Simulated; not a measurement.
YB2: strain and displacement

```xyz
3
Lattice="3.3042 0.0000 0.0000 -1.6521 2.8615 0.0000 0.0000 0.0000 3.8465" Properties=species:S:1:pos:R:3 pbc="T T T"
Y     0.0000    0.0000    0.0000
B     0.0000    1.9077    1.9232
B     1.6521    0.9538    1.9232
```

Atom numbers follow the list: Y1, B2, B3.

The geometry is COD entry 1510853, unchecked; take it as a test cell.

Spin polarisation is left out, and whether a magnetic state lies lower isn't shown here.

All numbers below come from DFT, PBEsol, PAW with the program's default frozen-core files, scalar-relativistic.

Settings: a Γ-centred 11×11×9 k mesh, Fermi–Dirac smearing of 0.03 eV, cutoff 420 eV, no spin polarisation; the PAW files were made with PBE, and the program remakes their frozen cores for this functional.

The unchanged cell is at -4.03 GPa.

In a metal, stresses and small energies carry noise from the k mesh.

x, y and z are the Cartesian axes of the cell as listed; fractional coordinates follow a strain, and an engineering shear is twice the off-diagonal strain component.

(1) With this change (equal xy, yz and zx engineering shear strains of -2 %), what becomes of the energy and stress and forces?

(2) With this change (equal xy, yz and zx engineering shear strains of -1 %), what becomes of the energy and stress and forces?

(3) With this change (equal xy, yz and zx engineering shear strains of +1 %), what becomes of the energy and stress and forces?

(4) With this change (equal xy, yz and zx engineering shear strains of +2 %), what becomes of the energy and stress and forces?

Results:

(1) Energy change +7.4 meV/atom; stress change (xx, yy, zz, yz, xz, xy) 0.10, 0.16, 0.31, 3.21, 3.21, 3.41 GPa, compression positive; change of the force on B2 (-0.112, 0.003, -0.007) eV/Å.

(2) Energy change +1.8 meV/atom; stress change (xx, yy, zz, yz, xz, xy) 0.03, 0.04, 0.08, 1.59, 1.59, 1.68 GPa, compression positive; change of the force on B2 (-0.053, 0.001, -0.001) eV/Å.

(3) Energy change +1.8 meV/atom; stress change (xx, yy, zz, yz, xz, xy) 0.03, 0.04, 0.07, -1.58, -1.58, -1.67 GPa, compression positive; change of the force on B2 (0.050, 0.001, -0.002) eV/Å.

(4) Energy change +7.2 meV/atom; stress change (xx, yy, zz, yz, xz, xy) 0.12, 0.16, 0.30, -3.15, -3.14, -3.35 GPa, compression positive; change of the force on B2 (0.099, 0.004, -0.007) eV/Å.

Cost: 5 timed runs behind this (inputs of 3 atoms) needed 19 to 32 s of wall time each (median 31 s), on one thread of Arm Neoverse N1 or Arm Neoverse V1. Launch command: `dft run input.yaml --threads 1 --pin off --max-ram 4096MiB --backend cpu --events-out ev --progress --plain --runs-dir out`. The hosts were shared with other jobs. The program was a development build.
